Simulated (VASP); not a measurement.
The system is Te2Pd.

```xyz
3
Lattice="4.0365 0.0000 0.0000 -2.0183 3.4957 0.0000 0.0000 0.0000 5.1262" Properties=species:S:1:pos:R:3 pbc="T T T"
Te    0.0000    2.3305    1.2815
Te    2.0183    1.1652    3.8446
Pd    0.0000    0.0000    0.0000
```

| Property | Result |
| --- | --- |
| Program | VASP 6.6.1 |
| Task | relaxation of cell and atoms |
| Functional | PBEsol |
| Dispersion | D3(BJ) |
| Potentials or basis | VASP PAW PBE potentials, release 64 (Te, Pd) |
| Cutoff | 350 eV |
| k mesh | 9 × 9 × 6 |
| Occupations | gaussian, width 0.02 eV |
| Spin | no spin polarisation |

At the start: pressure -1.3 GPa; volume 24.11 Å³/atom.

Q: How do energy, volume and symmetry change on relaxing?

A: Over 24 steps the energy falls by 38.9 meV/atom and the volume is 22.68 Å³/atom (-5.9 %); space group P-3m1 (No. 164, to 0.05 Å).

Step by step:
```
step  energy change (eV)  largest force (eV/Å)  pressure (GPa)  volume (Å³)
   1              0.0000                0.7579           -1.26        72.33
   2             -0.0627                0.6383           -0.17        70.37
   3             -0.1011                0.3368            2.01        67.73
   4             -0.1008                0.2621           -2.52        69.58
   5             -0.1150                0.0210           -0.36        68.63
   6             -0.1161                0.0120           -0.15        68.32
   7             -0.1165                0.0120           -0.04        68.13
   8             -0.1162                0.0515            0.24        67.75
   9             -0.1166                0.0153            0.05        68.02
  10             -0.1166                0.0188            0.06        67.98
  11             -0.1167                0.0206           -0.05        68.05
  12             -0.1167                0.0213           -0.08        68.08
  13             -0.1167                0.0072            0.12        67.97
  14             -0.1168                0.0058            0.04        68.02
  15             -0.1168                0.0073            0.01        68.02
  16             -0.1168                0.0068            0.01        68.02
  17             -0.1168                0.0063            0.02        68.02
  18             -0.1168                0.0034            0.01        68.04
  19             -0.1168                0.0011           -0.01        68.06
  20             -0.1168                0.0016           -0.02        68.06
  21             -0.1168                0.0026           -0.02        68.05
  22             -0.1168                0.0044            0.04        68.04
  23             -0.1168                0.0004            0.01        68.04
  24             -0.1168                0.0001            0.00        68.04
```

Final structure:
```xyz
3
Lattice="4.0044 0.0000 0.0000 -2.0022 3.4679 0.0000 0.0000 0.0000 4.9000" Properties=species:S:1:pos:R:3 pbc="T T T"
Te    0.0000    2.3119    1.3395
Te    2.0022    1.1560    3.5605
Pd    0.0000    0.0000    0.0000
```

Caveat: the PAW data sets were made with another functional, which shifts forces and pressure a little; pairwise dispersion overbinds metals, which lowers pressure and volume.

The PBEsol+D3(BJ) cell relaxation behind this (3 atoms in its input) needed 3.4 min (wall time) on one MPI rank of Intel Xeon 6975P-C (Granite Rapids). The command was `mpirun -np 1 vasp_std > vasp.out`. The host was shared, so the time is rough.
